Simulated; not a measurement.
The system is LiBr.

```xyz
2
Lattice="0.0000 2.7506 2.7506 2.7506 0.0000 2.7506 2.7506 2.7506 0.0000" Properties=species:S:1:pos:R:3 pbc="T T T"
Br    2.7506    2.7506    2.7506
Li    0.0000    0.0000    0.0000
```

Program: an electronic-structure code. Alike in all runs: task single point; potentials or basis all-electron PAW datasets made for the crystal; no spin polarisation; cell as given; k mesh 6 × 6 × 6; smearing fermi-dirac 0.05 eV.

Q: Order these runs on this cell by their band gap on the k mesh, lowest first.
A. level PBEsol; cutoff (eV) 180
B. level PBE0; cutoff (eV) 200
C. level HSE06; cutoff (eV) 200

A: A (4.76 eV), C (6.16 eV), B (6.84 eV).

Run times: 3 timed runs behind this (inputs of 2 atoms) needed 1.5 to 22 s of wall time each, on 1 to 2 threads of AMD EPYC 7R43 (Zen 3) or Arm Neoverse V1. The hosts were shared with other jobs. The program was a development build.
